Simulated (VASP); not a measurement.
Input of a VASP 6.6.1 run:

Contents of INCAR:

```
SYSTEM = P2Ru
PREC = Accurate
ENCUT = 300
EDIFF = 1E-6
ISMEAR = 0
SIGMA = 0.03
LREAL = .False.
LASPH = .True.
NELM = 80
ALGO = Normal
ISIF = 3
LWAVE = .False.
LCHARG = .False.
GGA = PE
IBRION = 2
NSW = 90
EDIFFG = -0.01
KPAR = 2
```

File KPOINTS:

```
regular mesh
0
Gamma
  3 3 5
  0 0 0
```

File POSCAR:

```
P2Ru
1.0
    5.1169000000      0.0000000000      0.0000000000
    0.0000000000      5.8915000000      0.0000000000
    0.0000000000      0.0000000000      2.8709000000
P Ru
4 2
Direct
    0.1617000000      0.3727000000      0.0000000000
    0.8383000000      0.6273000000      0.0000000000
    0.6617000000      0.1273000000      0.5000000000
    0.3383000000      0.8727000000      0.5000000000
    0.0000000000      0.0000000000      0.0000000000
    0.5000000000      0.5000000000      0.5000000000
```

Potentials or basis: VASP PAW PBE potentials, release 64 (P, Ru).

Run with:

```bash
$ cat potpaw_PBE.64/P/POTCAR potpaw_PBE.64/Ru/POTCAR > POTCAR
$ mpirun -np 2 vasp_std > vasp.out
```

(1) Estimate the relaxed cell.

(2) What does it give for the relaxed volume?

Answers

(1) a = 5.129 Å, b = 5.918 Å, c = 2.897 Å, α = 90.00°, β = 90.00°, γ = 90.00°.

(2) 14.66 Å³/atom.

Caveat: the k mesh is coarse (spacing up to 0.44 Å⁻¹), so the values aren't converged; the cutoff is under 1.25 times the usual one of these potentials, so pressure, stress and relaxed cells hold a basis-set (Pulay) error.

Time and hardware: the PBE cell relaxation behind this (6 atoms in its input) took 43 s on 2 MPI ranks of Intel Xeon Platinum 8259CL (Skylake/Cascade Lake). The host was shared with other jobs, which can slow a run.
